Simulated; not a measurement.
CaHCl under changes of volume

One of the cells (16.958 Å³/atom); the others are scaled copies at fixed shape and fractional positions:

```
Ca Cl H
1.0
     3.85100    0.00000    0.00000
     0.00000    3.85100    0.00000
     0.00000    0.00000    6.86100
Ca Cl H
2 2 2
Direct
  0.50000 0.00000 0.85400
  0.00000 0.50000 0.14600
  0.50000 0.00000 0.30500
  0.00000 0.50000 0.69500
  0.50000 0.50000 0.00000
  0.00000 0.00000 0.00000
```

```yaml
Program: an electronic-structure code
Functional: PBEsol
Potentials_or_basis: all-electron LAPW, scalar-relativistic
Cutoff: 205 eV (chosen from the basis error)
Basis_error_allowed: 0.001 eV/atom
k_mesh: 7 × 7 × 4
Occupations: fermi-dirac, width 0.05 eV
Spin: no spin polarisation
```

| volume (Å³/atom) | energy over the lowest point (meV/atom) | pressure (GPa) | gap on the mesh (eV) | largest force (eV/Å) |
| --- | --- | --- | --- | --- |
| 15.941 | ? | ? | ? | ? |
| 16.280 | 13.95 | 3.7 | 4.10 | 1.265 |
| 16.619 | 7.30 | 2.6 | 4.15 | 1.183 |
| 16.958 | 2.90 | 1.6 | 4.19 | 1.105 |
| 17.298 | 0.53 | 0.7 | 4.23 | 1.031 |
| 17.637 | 0.00 | -0.2 | 4.26 | 0.960 |
| 17.976 | 1.14 | -0.9 | 4.29 | 0.892 |

Question: What does the run at 15.941 Å³/atom give?

Answer: Energy over the lowest point 23.08 meV/atom; pressure 4.9 GPa; gap on the mesh 4.05 eV; largest force 1.351 eV/Å.

Worked out: A Birch-Murnaghan fit of order 3 (a polynomial in V^(-2/3)) to the other rows has its minimum at 17.57 Å³/atom with B0 = V·E''(V) = 42 GPa and B' = 4.2 at fixed shape and positions, which overstates the stiffness. It gives 23.09 meV/atom at 15.941 Å³/atom, against the run's 23.08, and -dE/dV = 4.9 GPa, against 4.9. A straight line through the other rows of the gap, of slope 1.91 eV per unit of ln V (its deformation potential), extrapolates to 4.07 eV, against the run's 4.05.

Energies are extrapolated to zero smearing.

Caveats: an odd mesh through Γ misses points on the zone boundary, where band edges often lie; forces of over 1 eV/Å show positions far from the minimum, so gaps and moduli don't describe the material at rest (some runs).

Run times: 7 timed runs behind this (PBEsol single point; inputs of 6 atoms) took 7.2 to 8.4 s of wall time each (median 7.8 s), on 4 threads of Arm Neoverse V1. Launch command: `dft run input.yaml --threads 4 --pin off --max-ram 12288MiB --backend cpu --events-out ev --progress --plain --runs-dir out`. The hosts were shared, and the program was a development build.
